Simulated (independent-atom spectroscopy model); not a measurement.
Photoelectron survey of RbNaO

Material: RbNaO, density 3.881 g/cm³ (from a DFT-relaxed cell). Peak areas are calculated for a homogeneous solid (computed cross sections, dipole angular factors, TPP-2M paths, tabulated binding energies of the elements, no chemical shifts). The TPP-2M gap parameter is set to 0, which shortens the paths if the solid is an insulator. Listed are full shells bound by more than 14 eV, with kinetic energy above 150 eV and area above 1 % of the strongest (a doublet is listed only if both partners pass the cuts on binding and kinetic energy, and then whole if its stronger partner passes 1 %); Auger lines and the 2s levels of N, O and F are left out, and shallow levels are bands in real solids.

Conditions: photon energy 1486.7 eV, 45° between source and analyser.

```tsv
binding energy (eV)	assignment	relative intensity
15.3	Rb 4p3/2	11.5
16.3	Rb 4p1/2	6.1
30.5	Rb 4s	6.6
30.5	Na 2p	6.1
63.5	Na 2s	11.0
112.0	Rb 3d5/2	71.7
113.0	Rb 3d3/2	49.1
239.1	Rb 3p3/2	100.0
248.7	Rb 3p1/2	51.6
326.7	Rb 3s	39.7
532.0	O 1s	55.4
1070.8	Na 1s	89.7
```

Q: How do the shares of the listed intensity compare with the atomic fractions?

A: Rb: 67.5 % of the intensity, 33.3 % of the atoms; Na: 21.4 % of the intensity, 33.3 % of the atoms; O: 11.1 % of the intensity, 33.3 % of the atoms. Subshell cross sections and mean free paths differ from peak to peak.
